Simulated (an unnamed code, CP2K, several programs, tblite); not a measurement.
Energy against volume for SrMg2Bi2 (P-3m1) from a database of computed structures, at fixed shape and fractional coordinates, computed by several methods (PBE and r2SCAN, where shown, with plane waves in the unnamed code); the cell shown is that of r2SCAN. With free coordinates or axes held, a curve is too stiff, and on another method's shape its minimum isn't the method's own volume. Space group P-3m1 (No. 164), trigonal; a = 4.817 Å, c = 7.988 Å in the conventional setting, 32.10 Å³ an atom. Sr has 6 Bi at 3.44 Å; Mg has 4 Bi at 2.94–2.96 Å; Bi has 4 Mg at 2.94–2.96 Å and 3 Sr at 3.44 Å. No spin polarisation and no zero-point or thermal motion. Energies count from each curve's lowest point; fits are third-order Birch-Murnaghan.

```cif
data_structure
_symmetry_space_group_name_H-M 'P-3m1'
_symmetry_Int_Tables_number 164
_cell_length_a 4.8166
_cell_length_b 4.8166
_cell_length_c 7.9881
_cell_angle_alpha 90.000
_cell_angle_beta 90.000
_cell_angle_gamma 120.000
_cell_volume 160.50
loop_
_atom_site_label
_atom_site_type_symbol
_atom_site_symmetry_multiplicity
_atom_site_Wyckoff_symbol
_atom_site_fract_x
_atom_site_fract_y
_atom_site_fract_z
_atom_site_occupancy
Sr1 Sr 1 a 0.00000 0.00000 0.00000 1
Mg1 Mg 2 d 0.66667 0.33333 0.37456 1
Bi1 Bi 2 d 0.66667 0.33333 0.74562 1
```

GFN2-xTB (tblite), on the shape of the cell shown, as a cluster of 20 atoms at the zone centre:
```csv
V (Å³/atom),E (meV/atom)
28.247,155.43
30.173,81.00
32.099,14.76
34.025,0.00
35.951,2.89
```
This method gives a far smaller gap than DFT in a full basis, or none.
The points scatter about a smooth fit, so no fit is quoted.

PBE/DZVP (CP2K), on the shape of the cell shown:

| V (Å³/atom) | E (meV/atom) |
| --- | --- |
| 28.247 | 87.99 |
| 30.173 | 15.42 |
| 32.099 | 0.09 |
| 34.025 | 0.00 |
| 35.951 | 15.63 |

The points scatter about a smooth fit, so no fit is quoted.

**Question.** PBE, on the shape of its own relaxed cell, gives

| V (Å³/atom) | E (meV/atom) |
| --- | --- |
| 30.763 | 14.12 |
| 31.745 | 3.34 |
| 32.727 | 0.00 |
| 33.709 | 3.01 |
| 34.690 | 11.46 |

What equilibrium volume and bulk modulus follow?

**Answer.** V₀ = 32.73 Å³ an atom and B₀ = 34 GPa.

r2SCAN, on the shape of its own relaxed cell:
```csv
V (Å³/atom),E (meV/atom)
30.173,15.32
31.136,3.62
32.099,0.00
33.062,3.29
34.025,12.51
```
V₀ = 32.10 Å³ an atom and B₀ = 38 GPa.

PBE/SZV (CP2K), on the shape of the cell shown:
```tsv
V (Å³/atom)	E (meV/atom)
28.247	216.06
30.173	109.28
32.099	58.72
34.025	20.99
35.951	0.00
```
This method gives a far smaller gap than DFT in a full basis, or none.
The lowest point is an end point, so the minimum isn't bracketed.

Spin-orbit coupling is left out; in compounds of Pb, Bi, Tl or Hg it can lower a gap by up to about 1 eV, split its edges or invert the bands.

Wall time of the runs, where recorded: PBE single point in the unnamed code (5 runs, 5 atoms), 7.7 to 8.4 s each on 2 threads; r2SCAN single point in the unnamed code (5 runs, 5 atoms), 16 to 18 s each on 2 threads. They ran on Arm Neoverse N1. The times give a sense of scale, and aren't a controlled comparison. The hosts were shared, so the times are rough. The unnamed code was a development build.
